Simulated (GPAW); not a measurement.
Runs of GPAW 26.7.0 on CeO2. It takes space group Fm-3m (No. 225, cubic). The conventional cell has a = 5.407 Å, b = 5.407 Å, c = 5.407 Å, α = 90.00°, β = 90.00°, γ = 90.00°. Ce (site symmetry m-3m) is surrounded by 8 O at 2.34 Å. Around O (site symmetry -43m) lie 4 Ce at 2.34 Å. 

```csv
task,level,potentials or basis,U,k mesh,cutoff (eV),band path,band points,data set,grid spacing,gap on the mesh (eV),pressure (GPa),moment (μB),V0 of scaled cells (Å³/atom),B0 (GPa)
equation of state,LDA+U,"the program's PAW data sets (release 1.2.1) made for this functional, pw",Ce f U = 5 eV,6 × 6 × 6,800,-,-,-,-,-,-,-,12.92,(d)
single point,PBE,"GPAW PAW data sets (gpaw-data 1.2.1), pw",-,9 × 9 × 9,800,-,-,-,-,2.01,6.5,0.00,-,-
equation of state,LDA,"the program's PAW data sets (release 1.2.1) made for this functional, pw",-,7 × 7 × 7,800,-,-,-,-,-,-,-,12.88,205
equation of state,PBE+D4,"GPAW PAW data sets (gpaw-data 1.2.1), pw",-,6 × 6 × 6,800,-,-,-,-,-,-,-,13.40,(a)
band structure,r2SCAN+U,"GPAW PAW data sets (gpaw-data 1.2.1), pw",Ce f U = 6 eV,6 × 6 × 6,800,"GXWKGLUWLK,UX",80,-,-,(b),4.6,0.00,-,-
band structure,PBE,"GPAW PAW data sets (gpaw-data 1.2.1), fd",-,6 × 6 × 6,-,"GXWKGLUWLK,UX",60,-,0.2 Å,2.09,-,0.00,-,-
band structure,PBE+U,"GPAW PAW data sets (gpaw-data 1.2.1), pw",Ce f U = 7 eV,6 × 6 × 6,800,"GXWKGLUWLK,UX",100,-,-,3.00,7.0,0.00,-,-
band structure,LDA,"JTH PAW 2.0, LDA, pw",-,6 × 6 × 6,800,"GXWKGLUWLK,UX",100,"Ce jth, O jth",-,2.01,(c),0.00,-,-
```

Alike in all rows: spin collinear, ferromagnetic start; cell as given; smearing fermi-dirac 0.05 eV.

**Question.** Estimate the missing entries.

**Answer.** (a) 180; (b) 3.22; (c) -2.4; (d) 217.

Caveats: one-centre terms of the f shell are cut off; the magnetic or orbital state may not be the lowest; spin-orbit coupling is left out, which moves the levels of the heavy elements; without U or exact exchange the f levels are misplaced, which can shift volumes (some runs); the mesh misses the band edges, which the band path finds closer together (some runs); an odd mesh through Γ misses points on the zone boundary, where band edges often lie (some runs); the PAW data sets were made with another functional, which shifts forces and pressure a little (some runs).

A k mesh can miss the band edges, and the runs leave out spin-orbit coupling on Ce.

Not every run made on this cell is shown here.

Time and hardware: 8 timed runs behind this (inputs of 3 atoms) took 78 s to 6.3 min of wall time each (median 3.1 min), on one thread of various Arm Neoverse and Intel Xeon processors. For example: PBE+U band structure, 78 s; PBE single point, 79 s; PBE band structure, 2.8 min; LDA equation of state, 3.4 min; LDA+U equation of state, 5.2 min; r2SCAN+U band structure, 6.3 min. This isn't a like-for-like benchmark. The hosts were shared, so the times are rough.
